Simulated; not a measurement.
**GeSe: input, output and frames of a trajectory**

The calculation used an electronic-structure code, DFT PBEsol, scalar-relativistic, plane waves, PAW. Cutoff 420 eV, shifted (0.5, 0.5, 0.5 steps) 2×2×2 k-points, Fermi–Dirac smearing of 0.05 eV. The mesh is coarse. No spin polarisation.

16 atoms, starting at 1.00 times the perfect crystal's volume (space group Fm-3m, the cell as given, not relaxed at this level); Langevin thermostat at 200 K (friction 0.02 fs⁻¹), fixed cell; 20 steps of 6 fs. The run is short and not equilibrated. The time step is on the long side.

Self-consistency was reached.

The run took 3.6 min on 4 threads of Arm Neoverse N1, on a shared host, peak memory 1.3 GiB.

Command:
```bash
dft run input.yaml --threads 4 --pin off --max-ram 5120MiB --backend cpu --events-out ev --progress --plain --runs-dir out
```

Input:
```yaml
crystal:
  lattice:
    - [-5.6169073104, -5.6169073104, 0.0]
    - [0.0, -5.6169073104, 5.6169073104]
    - [-5.6169073104, 0.0, 5.6169073104]
  atoms:
    - { symbol: Ge, position: [0.5, 0.0, 0.0] }
    - { symbol: Ge, position: [0.0, 0.0, 0.0] }
    - { symbol: Ge, position: [0.5, 0.5, 0.0] }
    - { symbol: Ge, position: [0.0, 0.5, 0.0] }
    - { symbol: Ge, position: [0.5, 0.0, 0.5] }
    - { symbol: Ge, position: [0.0, 0.0, 0.5] }
    - { symbol: Ge, position: [0.5, 0.5, 0.5] }
    - { symbol: Ge, position: [0.0, 0.5, 0.5] }
    - { symbol: Se, position: [0.75, 0.25, 0.25] }
    - { symbol: Se, position: [0.25, 0.25, 0.25] }
    - { symbol: Se, position: [0.75, 0.75, 0.25] }
    - { symbol: Se, position: [0.25, 0.75, 0.25] }
    - { symbol: Se, position: [0.75, 0.25, 0.75] }
    - { symbol: Se, position: [0.25, 0.25, 0.75] }
    - { symbol: Se, position: [0.75, 0.75, 0.75] }
    - { symbol: Se, position: [0.25, 0.75, 0.75] }
basis:
  ecutwfc: 420
kpoints:
  mp_grid: { grid: [2, 2, 2], shift: [0.5, 0.5, 0.5] }
hamiltonian:
  xc: pbesol
scf:
  occupations: { method: fermi_dirac, width: 0.05 }
  lower_state_search: "off"
  convergence: { dr2_threshold: 1.0e-07 }
output:
  forces: true
  stress: true
md:
  timestep: 6.0
  n_steps: 20
  ensemble: nvt_langevin
  temperature: 200.0
  initial_velocities: maxwell_boltzmann
  seed: 73413
  friction: 0.02
```

Output (its end):
```
...
SCF converged after 6 iterations
Free energy (F): -77425.082867 eV
Harris-Foulkes:  -77425.082867 eV  (|F-HF|=1.84e-8)
Internal energy: -77425.082795 eV  (E = F + TS)
E sigma→0 (E₀):  -77425.082831 eV
Entropy (-TS):   -0.000072 eV (-0.004 meV/atom)
Fermi energy:    9.700465 eV
--- Per-component energies (eV) ---
  E_band       = -4068.506541
  E_kinetic    = 1823.047482
  E_local      = -36602.998150  (includes V_loc(G=0)·N_el)
  E_nonlocal   = -1417.764619
  E_hartree    = 17056.062372
  E_xc         = -1426.043754
  E_vxc        = -1300.336577  (∫ρ·V_xc dr)
  E_paw        = -30731.523666  (= ΣΔE_a)
  E_vpaw       = -682.577989  (= ΣTr[D̂ρ^β])
  E_aug_tail   = -0.002366  (compensation charges beyond the density's cutoff)
  E_ewald      = -26141.271188
  E_core_change = 15.411093  (= ΣΔE_core)
  E_smearing   = -0.000072  (= −TS)
  E_closure    = 0.000000  (closes the sum)
  Σ components = -77425.082867   (vs F -77425.082867, Δ=0.00e0)
--- Forces (eV/Å), atoms counted from 1 ---
  atom   1  Ge     0.20828013    -0.41904352     0.08888272
  atom   2  Ge     0.14288814    -0.11986568     0.58190951
  atom   3  Ge    -0.69379913    -0.37530061    -0.16445349
  atom   4  Ge    -0.02998164     0.14252666     0.26838333
  atom   5  Ge    -0.05512780    -0.13999869    -0.50636970
  atom   6  Ge     0.25219153     0.25108701    -0.07346634
  atom   7  Ge     0.07719735    -0.06126754    -0.29957558
  atom   8  Ge    -0.40082936    -0.16482161     0.24174953
  atom   9  Se    -0.46171186     0.24273576     0.10314708
  atom  10  Se     0.37533631    -0.29640622     0.32495459
  atom  11  Se     0.10303788     0.16531828    -0.54140336
  atom  12  Se     0.15441874     0.61243160    -0.40776499
  atom  13  Se     0.06869320     0.14616887     0.27121397
  atom  14  Se     0.08879845    -0.03322956     0.15655756
  atom  15  Se     0.38673693     0.19998754    -0.02966453
  atom  16  Se    -0.21612864    -0.15031228    -0.01408107
  max |Σ_I F_I| component: 1.92e-5 eV/Å
--- Stress (GPa, compression-positive) ---
       -0.160812      -0.002873      -0.255664
       -0.002873      -0.082121      -0.086670
       -0.255663      -0.086670      -0.047189
  P = ⅓ Tr σ = -0.0967 GPa (-0.967 kbar)
--- MD trajectory: 20 steps, t = 0.0 → 120.0 fs ---
  final state: T = 220.3 K   F+E_penalty+E_count = -77425.08286710 eV   E_kin = 0.455625 eV
```

Frames along the run (Å, eV/Å; dE is the potential energy from the first frame):

```xyz
16
Lattice="-5.617 -5.617 0.000 0.000 -5.617 5.617 -5.617 0.000 5.617" Properties=species:S:1:pos:R:3:forces:R:3 pbc="T T T" time_fs=0.00 dE_eV=0.0000 T_K=188
Ge   -2.808   -2.808    0.000    0.000    0.000    0.000
Ge    0.000    0.000    0.000    0.000    0.000    0.000
Ge   -2.808   -5.617    2.808    0.000    0.000    0.000
Ge    0.000   -2.808    2.808    0.000    0.000    0.000
Ge   -5.617   -2.808    2.808    0.000    0.000    0.000
Ge   -2.808    0.000    2.808    0.000    0.000    0.000
Ge   -5.617   -5.617    5.617    0.000    0.000    0.000
Ge   -2.808   -2.808    5.617    0.000    0.000    0.000
Se   -5.617   -5.617    2.808    0.000    0.000    0.000
Se   -2.808   -2.808    2.808    0.000    0.000    0.000
Se   -5.617   -8.425    5.617    0.000    0.000    0.000
Se   -2.808   -5.617    5.617    0.000    0.000    0.000
Se   -8.425   -5.617    5.617    0.000    0.000    0.000
Se   -5.617   -2.808    5.617    0.000    0.000    0.000
Se   -8.425   -8.425    8.425    0.000    0.000    0.000
Se   -5.617   -5.617    8.425    0.000    0.000    0.000
16
Lattice="-5.617 -5.617 0.000 0.000 -5.617 5.617 -5.617 0.000 5.617" Properties=species:S:1:pos:R:3:forces:R:3 pbc="T T T" time_fs=12.00 dE_eV=0.0197 T_K=218
Ge   -2.848   -2.790   -0.009    0.115   -0.013   -0.001
Ge   -0.011    0.002    0.012    0.002   -0.046   -0.042
Ge   -2.778   -5.597    2.827   -0.057   -0.086   -0.046
Ge    0.018   -2.779    2.826   -0.033   -0.097   -0.047
Ge   -5.628   -2.839    2.827   -0.014    0.100    0.047
Ge   -2.830   -0.023    2.800    0.016    0.049    0.063
Ge   -5.632   -5.612    5.607   -0.010    0.036    0.069
Ge   -2.790   -2.790    5.602   -0.123    0.017    0.046
Se   -5.592   -5.608    2.830   -0.075   -0.020   -0.085
Se   -2.789   -2.780    2.801   -0.060   -0.047   -0.017
Se   -5.618   -8.450    5.620    0.025    0.132   -0.027
Se   -2.805   -5.621    5.615   -0.026    0.013   -0.039
Se   -8.439   -5.630    5.601    0.077    0.066    0.021
Se   -5.616   -2.789    5.621    0.006   -0.115   -0.035
Se   -8.431   -8.393    8.406    0.076   -0.051    0.056
Se   -5.621   -5.625    8.420    0.082    0.062    0.038
16
Lattice="-5.617 -5.617 0.000 0.000 -5.617 5.617 -5.617 0.000 5.617" Properties=species:S:1:pos:R:3:forces:R:3 pbc="T T T" time_fs=18.00 dE_eV=0.0417 T_K=178
Ge   -2.871   -2.775   -0.017    0.176   -0.042    0.006
Ge   -0.025    0.006    0.019    0.034   -0.079   -0.062
Ge   -2.767   -5.584    2.842   -0.076   -0.114   -0.087
Ge    0.028   -2.764    2.833   -0.053   -0.148   -0.072
Ge   -5.632   -2.854    2.836   -0.014    0.160    0.068
Ge   -2.839   -0.029    2.800    0.009    0.069    0.110
Ge   -5.637   -5.613    5.605   -0.047    0.064    0.110
Ge   -2.784   -2.779    5.594   -0.184    0.048    0.055
Se   -5.580   -5.600    2.838   -0.104   -0.049   -0.121
Se   -2.785   -2.772    2.799   -0.067   -0.052   -0.021
Se   -5.624   -8.461    5.618    0.047    0.197   -0.029
Se   -2.804   -5.626    5.616   -0.035    0.039   -0.060
Se   -8.443   -5.631    5.594    0.107    0.065    0.026
Se   -5.618   -2.780    5.624    0.013   -0.167   -0.055
Se   -8.431   -8.380    8.398    0.087   -0.080    0.084
Se   -5.620   -5.627    8.418    0.109    0.091    0.049
16
Lattice="-5.617 -5.617 0.000 0.000 -5.617 5.617 -5.617 0.000 5.617" Properties=species:S:1:pos:R:3:forces:R:3 pbc="T T T" time_fs=30.00 dE_eV=0.0837 T_K=203
Ge   -2.905   -2.752   -0.041    0.258   -0.078    0.040
Ge   -0.063    0.010    0.020    0.094   -0.126   -0.009
Ge   -2.743   -5.560    2.875   -0.138   -0.164   -0.143
Ge    0.045   -2.753    2.848   -0.085   -0.206   -0.081
Ge   -5.637   -2.888    2.871   -0.005    0.222    0.077
Ge   -2.843   -0.042    2.808    0.008    0.110    0.183
Ge   -5.659   -5.615    5.626   -0.107    0.080    0.106
Ge   -2.774   -2.758    5.582   -0.268    0.076    0.054
Se   -5.557   -5.587    2.850   -0.158   -0.090   -0.168
Se   -2.792   -2.757    2.793   -0.046   -0.096   -0.012
Se   -5.639   -8.466    5.610    0.083    0.254   -0.004
Se   -2.806   -5.631    5.616   -0.034    0.064   -0.090
Se   -8.449   -5.643    5.586    0.149    0.111    0.015
Se   -5.631   -2.768    5.635    0.034   -0.205   -0.133
Se   -8.431   -8.369    8.390    0.089   -0.077    0.121
Se   -5.613   -5.623    8.419    0.125    0.125    0.044
16
Lattice="-5.617 -5.617 0.000 0.000 -5.617 5.617 -5.617 0.000 5.617" Properties=species:S:1:pos:R:3:forces:R:3 pbc="T T T" time_fs=36.00 dE_eV=0.1060 T_K=202
Ge   -2.917   -2.746   -0.051    0.262   -0.089    0.067
Ge   -0.085    0.006    0.022    0.130   -0.123    0.029
Ge   -2.728   -5.546    2.894   -0.175   -0.177   -0.180
Ge    0.051   -2.747    2.855   -0.107   -0.229   -0.070
Ge   -5.644   -2.900    2.890    0.012    0.241    0.072
Ge   -2.840   -0.044    2.809    0.007    0.129    0.225
Ge   -5.671   -5.616    5.640   -0.136    0.062    0.097
Ge   -2.775   -2.747    5.581   -0.287    0.078    0.041
Se   -5.547   -5.582    2.853   -0.178   -0.098   -0.187
Se   -2.798   -2.749    2.791   -0.032   -0.140   -0.001
Se   -5.646   -8.463    5.601    0.103    0.265    0.036
Se   -2.806   -5.637    5.615   -0.035    0.080   -0.100
Se   -8.452   -5.654    5.581    0.182    0.157    0.009
Se   -5.633   -2.761    5.648    0.028   -0.222   -0.211
Se   -8.436   -8.372    8.389    0.113   -0.052    0.126
Se   -5.606   -5.614    8.417    0.112    0.118    0.046
16
Lattice="-5.617 -5.617 0.000 0.000 -5.617 5.617 -5.617 0.000 5.617" Properties=species:S:1:pos:R:3:forces:R:3 pbc="T T T" time_fs=48.00 dE_eV=0.1509 T_K=174
Ge   -2.939   -2.726   -0.057    0.235   -0.113    0.079
Ge   -0.114   -0.004    0.020    0.189   -0.091    0.111
Ge   -2.694   -5.526    2.928   -0.273   -0.219   -0.236
Ge    0.040   -2.731    2.869   -0.115   -0.262   -0.053
Ge   -5.669   -2.915    2.917    0.007    0.253    0.072
Ge   -2.836   -0.053    2.817    0.012    0.184    0.280
Ge   -5.689   -5.614    5.659   -0.171    0.023    0.075
Ge   -2.789   -2.722    5.573   -0.302    0.046    0.072
Se   -5.517   -5.569    2.849   -0.209   -0.123   -0.211
Se   -2.816   -2.738    2.778    0.062   -0.196    0.042
Se   -5.659   -8.452    5.582    0.157    0.227    0.101
Se   -2.805   -5.652    5.619   -0.019    0.099   -0.141
Se   -8.451   -5.688    5.574    0.223    0.284   -0.007
Se   -5.630   -2.766    5.670    0.012   -0.177   -0.359
Se   -8.439   -8.374    8.393    0.147   -0.012    0.095
Se   -5.577   -5.593    8.405    0.046    0.078    0.079
16
Lattice="-5.617 -5.617 0.000 0.000 -5.617 5.617 -5.617 0.000 5.617" Properties=species:S:1:pos:R:3:forces:R:3 pbc="T T T" time_fs=54.00 dE_eV=0.1697 T_K=170
Ge   -2.948   -2.717   -0.060    0.219   -0.120    0.075
Ge   -0.120   -0.010    0.014    0.194   -0.075    0.166
Ge   -2.682   -5.524    2.942   -0.335   -0.239   -0.244
Ge    0.031   -2.727    2.873   -0.110   -0.260   -0.045
Ge   -5.679   -2.918    2.925   -0.005    0.225    0.070
Ge   -2.841   -0.058    2.823    0.034    0.198    0.281
Ge   -5.696   -5.614    5.667   -0.164    0.003    0.046
Ge   -2.800   -2.710    5.564   -0.294   -0.006    0.096
Se   -5.503   -5.565    2.841   -0.210   -0.111   -0.196
Se   -2.826   -2.736    2.772    0.111   -0.191    0.061
Se   -5.663   -8.448    5.579    0.169    0.218    0.108
Se   -2.800   -5.660    5.623   -0.020    0.116   -0.167
Se   -8.447   -5.705    5.571    0.229    0.368   -0.010
Se   -5.630   -2.768    5.678    0.018   -0.152   -0.411
Se   -8.441   -8.368    8.395    0.161   -0.012    0.085
Se   -5.561   -5.576    8.399    0.003    0.039    0.086
16
Lattice="-5.617 -5.617 0.000 0.000 -5.617 5.617 -5.617 0.000 5.617" Properties=species:S:1:pos:R:3:forces:R:3 pbc="T T T" time_fs=66.00 dE_eV=0.1998 T_K=238
Ge   -2.976   -2.692   -0.061    0.169   -0.174    0.074
Ge   -0.134   -0.022    0.002    0.203   -0.023    0.308
Ge   -2.661   -5.534    2.967   -0.493   -0.256   -0.249
Ge    0.003   -2.742    2.863   -0.106   -0.195    0.059
Ge   -5.702   -2.922    2.946   -0.031    0.086    0.004
Ge   -2.855   -0.066    2.836    0.119    0.191    0.268
Ge   -5.720   -5.610    5.687   -0.128   -0.073   -0.055
Ge   -2.827   -2.682    5.553   -0.257   -0.149    0.135
Se   -5.477   -5.575    2.817   -0.199    0.013   -0.157
Se   -2.850   -2.736    2.771    0.225   -0.157    0.053
Se   -5.669   -8.441    5.590    0.195    0.235    0.020
Se   -2.786   -5.672    5.630   -0.030    0.172   -0.212
Se   -8.428   -5.729    5.561    0.209    0.538    0.000
Se   -5.626   -2.764    5.679    0.020   -0.132   -0.425
Se   -8.449   -8.359    8.398    0.202    0.000    0.071
Se   -5.528   -5.539    8.385   -0.100   -0.075    0.106
16
Lattice="-5.617 -5.617 0.000 0.000 -5.617 5.617 -5.617 0.000 5.617" Properties=species:S:1:pos:R:3:forces:R:3 pbc="T T T" time_fs=72.00 dE_eV=0.2144 T_K=180
Ge   -2.989   -2.683   -0.060    0.142   -0.193    0.080
Ge   -0.140   -0.026   -0.001    0.199   -0.003    0.352
Ge   -2.652   -5.542    2.977   -0.545   -0.249   -0.243
Ge   -0.013   -2.749    2.857   -0.113   -0.172    0.128
Ge   -5.715   -2.927    2.967   -0.034    0.042   -0.054
Ge   -2.855   -0.063    2.843    0.137    0.177    0.244
Ge   -5.735   -5.609    5.694   -0.085   -0.112   -0.076
Ge   -2.839   -2.668    5.547   -0.235   -0.234    0.152
Se   -5.457   -5.587    2.801   -0.216    0.078   -0.112
Se   -2.859   -2.729    2.770    0.280   -0.179    0.042
Se   -5.669   -8.436    5.600    0.203    0.238   -0.048
Se   -2.780   -5.675    5.629   -0.029    0.200   -0.230
Se   -8.421   -5.733    5.551    0.196    0.609    0.024
Se   -5.621   -2.762    5.678    0.018   -0.123   -0.405
Se   -8.450   -8.360    8.398    0.218    0.024    0.066
Se   -5.513   -5.534    8.385   -0.135   -0.103    0.079
16
Lattice="-5.617 -5.617 0.000 0.000 -5.617 5.617 -5.617 0.000 5.617" Properties=species:S:1:pos:R:3:forces:R:3 pbc="T T T" time_fs=84.00 dE_eV=0.2488 T_K=221
Ge   -3.008   -2.668   -0.055    0.158   -0.257    0.060
Ge   -0.161   -0.017    0.000    0.250   -0.039    0.399
Ge   -2.652   -5.544    2.992   -0.578   -0.282   -0.224
Ge   -0.042   -2.762    2.850   -0.103   -0.163    0.218
Ge   -5.742   -2.953    3.011   -0.058    0.015   -0.169
Ge   -2.853   -0.066    2.859    0.127    0.209    0.176
Ge   -5.761   -5.620    5.717   -0.001   -0.116   -0.103
Ge   -2.844   -2.642    5.531   -0.242   -0.362    0.208
Se   -5.424   -5.613    2.783   -0.255    0.176   -0.057
Se   -2.865   -2.721    2.765    0.336   -0.233    0.048
Se   -5.659   -8.430    5.631    0.133    0.233   -0.203
Se   -2.767   -5.686    5.632   -0.077    0.308   -0.275
Se   -8.407   -5.729    5.530    0.159    0.650    0.111
Se   -5.627   -2.765    5.669    0.078   -0.092   -0.295
Se   -8.451   -8.370    8.396    0.253    0.078    0.061
Se   -5.493   -5.535    8.389   -0.179   -0.127    0.045
16
Lattice="-5.617 -5.617 0.000 0.000 -5.617 5.617 -5.617 0.000 5.617" Properties=species:S:1:pos:R:3:forces:R:3 pbc="T T T" time_fs=90.00 dE_eV=0.2708 T_K=211
Ge   -3.013   -2.658   -0.051    0.164   -0.300    0.034
Ge   -0.170   -0.011    0.003    0.289   -0.069    0.431
Ge   -2.657   -5.545    2.999   -0.593   -0.321   -0.215
Ge   -0.058   -2.773    2.844   -0.073   -0.141    0.254
Ge   -5.751   -2.967    3.029   -0.091   -0.009   -0.235
Ge   -2.856   -0.074    2.870    0.137    0.249    0.133
Ge   -5.769   -5.631    5.740    0.037   -0.107   -0.143
Ge   -2.841   -2.637    5.523   -0.256   -0.376    0.246
Se   -5.404   -5.624    2.772   -0.288    0.216   -0.026
Se   -2.864   -2.715    2.757    0.338   -0.268    0.076
Se   -5.657   -8.427    5.649    0.112    0.237   -0.286
Se   -2.762   -5.687    5.635   -0.103    0.362   -0.295
Se   -8.398   -5.724    5.519    0.126    0.631    0.167
Se   -5.630   -2.763    5.658    0.108   -0.085   -0.199
Se   -8.454   -8.374    8.400    0.289    0.110    0.036
Se   -5.483   -5.537    8.396   -0.196   -0.127    0.022
16
Lattice="-5.617 -5.617 0.000 0.000 -5.617 5.617 -5.617 0.000 5.617" Properties=species:S:1:pos:R:3:forces:R:3 pbc="T T T" time_fs=102.00 dE_eV=0.3151 T_K=175
Ge   -3.017   -2.651   -0.051    0.165   -0.336    0.012
Ge   -0.165   -0.017    0.006    0.249   -0.088    0.516
Ge   -2.662   -5.550    3.012   -0.640   -0.358   -0.188
Ge   -0.087   -2.810    2.841   -0.017   -0.043    0.290
Ge   -5.762   -2.991    3.060   -0.124   -0.066   -0.372
Ge   -2.861   -0.075    2.893    0.201    0.268    0.032
Ge   -5.771   -5.649    5.781    0.102   -0.108   -0.237
Ge   -2.824   -2.634    5.510   -0.289   -0.361    0.281
Se   -5.372   -5.636    2.752   -0.345    0.219    0.031
Se   -2.864   -2.712    2.734    0.354   -0.301    0.179
Se   -5.653   -8.418    5.686    0.100    0.204   -0.440
Se   -2.766   -5.693    5.647   -0.032    0.446   -0.357
Se   -8.381   -5.710    5.510    0.062    0.536    0.246
Se   -5.627   -2.763    5.642    0.133   -0.063   -0.010
Se   -8.459   -8.387    8.403    0.329    0.157    0.004
Se   -5.466   -5.549    8.406   -0.247   -0.105    0.014
16
Lattice="-5.617 -5.617 0.000 0.000 -5.617 5.617 -5.617 0.000 5.617" Properties=species:S:1:pos:R:3:forces:R:3 pbc="T T T" time_fs=108.00 dE_eV=0.3315 T_K=180
Ge   -3.019   -2.646   -0.055    0.184   -0.361    0.026
Ge   -0.154   -0.024    0.014    0.205   -0.105    0.538
Ge   -2.661   -5.549    3.020   -0.654   -0.363   -0.186
Ge   -0.095   -2.829    2.846   -0.006    0.003    0.283
Ge   -5.767   -3.004    3.073   -0.118   -0.083   -0.415
Ge   -2.863   -0.075    2.906    0.222    0.261   -0.003
Ge   -5.768   -5.658    5.798    0.112   -0.091   -0.259
Ge   -2.809   -2.637    5.513   -0.327   -0.306    0.276
Se   -5.359   -5.642    2.744   -0.381    0.218    0.060
Se   -2.868   -2.714    2.720    0.370   -0.300    0.238
Se   -5.650   -8.415    5.700    0.093    0.183   -0.491
Se   -2.770   -5.695    5.652    0.025    0.490   -0.375
Se   -8.379   -5.694    5.513    0.059    0.428    0.254
Se   -5.619   -2.768    5.638    0.124   -0.039    0.055
Se   -8.462   -8.393    8.399    0.344    0.176   -0.005
Se   -5.462   -5.553    8.412   -0.253   -0.110    0.005
16
Lattice="-5.617 -5.617 0.000 0.000 -5.617 5.617 -5.617 0.000 5.617" Properties=species:S:1:pos:R:3:forces:R:3 pbc="T T T" time_fs=120.00 dE_eV=0.3665 T_K=220
Ge   -3.027   -2.637   -0.070    0.208   -0.419    0.089
Ge   -0.139   -0.047    0.030    0.143   -0.120    0.582
Ge   -2.655   -5.541    3.028   -0.694   -0.375   -0.164
Ge   -0.092   -2.876    2.860   -0.030    0.143    0.268
Ge   -5.782   -3.019    3.099   -0.055   -0.140   -0.506
Ge   -2.860   -0.084    2.936    0.252    0.251   -0.073
Ge   -5.748   -5.685    5.824    0.077   -0.061   -0.300
Ge   -2.785   -2.642    5.527   -0.401   -0.165    0.242
Se   -5.335   -5.649    2.736   -0.462    0.243    0.103
Se   -2.867   -2.715    2.700    0.375   -0.296    0.325
Se   -5.643   -8.407    5.716    0.103    0.165   -0.541
Se   -2.784   -5.698    5.662    0.154    0.612   -0.408
Se   -8.372   -5.644    5.522    0.069    0.146    0.271
Se   -5.591   -2.762    5.633    0.089   -0.033    0.157
Se   -8.473   -8.397    8.394    0.387    0.200   -0.030
Se   -5.459   -5.557    8.426   -0.216   -0.150   -0.014
```